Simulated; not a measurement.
Crystal: TlCrTe2.

```
Tl Te Cr
1.0
     4.10983    0.00000    0.00000
    -2.05492    3.55922    0.00000
     0.00000    0.00000    7.94888
Tl Te Cr
1 2 1
Cartesian
  0.0000 0.0000 0.0000
  0.0000 2.3728 2.5174
  2.0549 1.1864 5.4315
  0.0000 0.0000 3.9744
```

The cell comes from a database or a generator and needn't be the stable form of this composition.

Base run:

| Property | Result |
| --- | --- |
| Program | unnamed code |
| Functional | r2SCAN |
| Potentials or basis | built-in PAW |
| Cutoff | 500 eV (not typed: the program's choice for these potentials) |
| k mesh | 8 × 8 × 4 |
| Occupations | fermi-dirac, width 0.05 eV |
| Spin | collinear spin, ferromagnetic start |
| Starting moments | [0.0, 0.0, 0.0, 3.0] μB |
| Hubbard terms | Cr d U = 8 eV |

Its results: band gap on the k mesh none (metal or under the smearing width); pressure 4.3 GPa; net moment 3.13 μB per cell; site moments Tl -0.06; Te -0.39; Cr +4.07 μB; largest force 0.869 eV/Å.

Q: The run is repeated on the same cell with these changes: hubbard terms from Cr d U = 8 eV to none; hubbard projectors from ortho-atomic (the default) to none. What comes out?

A: Band gap on the k mesh none (metal or under the smearing width); pressure 0.0 GPa; net moment 3.05 μB per cell; site moments Tl -0.02; Te -0.16; Cr +3.28 μB; largest force 0.027 eV/Å.

Caveats: the magnetic or orbital state may not be the lowest; spin-orbit coupling is left out, which moves the levels of the heavy elements; a cell with one magnetic atom can't hold antiferromagnetic order, which such compounds often take; the PAW data sets come from PBE, with cores solved anew for the run's functional, which leaves a small shift of forces and pressure; the U is typed as a test and isn't derived for this compound (some runs).

Wall-clock times with 4 atoms in the input: r2SCAN+U band structure, 51 s; r2SCAN band structure, 61 s. They ran on 2 threads of Intel Xeon Platinum 8488C (Sapphire Rapids). Launch command: `dft run input.yaml --threads 2 --pin off --max-ram 5632MiB --backend cpu --events-out ev --progress --plain --runs-dir out`. Each time covers all that its run computed. The hosts were shared, and the program was a development build.
